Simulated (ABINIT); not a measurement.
Runs of ABINIT 10.8.3 (patched build) on TiPd. The structure is cubic, space group Pm-3m (No. 221). Conventional cell: a = 3.180 Å, b = 3.180 Å, c = 3.180 Å, α = 90.00°, β = 90.00°, γ = 90.00°. Pd (site symmetry m-3m) is surrounded by 8 Ti at 2.75 Å. Ti (site symmetry m-3m) is surrounded by 8 Pd at 2.75 Å. 

```csv
task,level,k mesh,cutoff (eV),fine-grid cutoff,mesh quality,gap on the mesh (eV),pressure (GPa)
single point,r2SCAN,10 × 10 × 10,762,1360.57 eV,not flagged,none,(a)
band structure,BP86,8 × 8 × 8,626,1224.51 eV,not flagged,none,(b)
single point,PBEsol,5 × 5 × 5,626,1224.51 eV,coarse,none,-5.8
single point,PBEsol,10 × 10 × 10,626,1224.51 eV,not flagged,none,-6.6
band structure,RPBE,8 × 8 × 8,626,1224.51 eV,not flagged,none,3.5
single point,r2SCAN,5 × 5 × 5,762,1360.57 eV,coarse,none,-0.2
single point,r2SCAN,3 × 3 × 3,762,1360.57 eV,coarse,none,-2.8
```

Alike in all rows: potentials or basis JTH PAW PBE v2.0; no spin polarisation; cell as given; smearing fermi-dirac 0.05 eV.

Fill in the values left out.

(a) -1.4; (b) -0.1.

Caveats: some runs use coarse meshes; the PAW data sets were made with another functional, which shifts forces and pressure a little.

A k mesh can miss the band edges, and the runs leave out spin-orbit coupling on Pd.

A gap of «none» marks a metal or a gap under the smearing width.

Runs at the PBE level aren't shown here.

Wall time of the runs with 2 atoms in the input: PBEsol single point (2 runs), 45 s to 2.1 min each; BP86 band structure, 2.2 min; RPBE band structure, 2.3 min; r2SCAN single point (3 runs), 72 s to 8.7 min each. They ran on one thread of Arm Neoverse N1. Launch command: `abinit run.abi > log 2>&1`. This isn't a like-for-like benchmark. The hosts were shared with other jobs, which can slow a run.
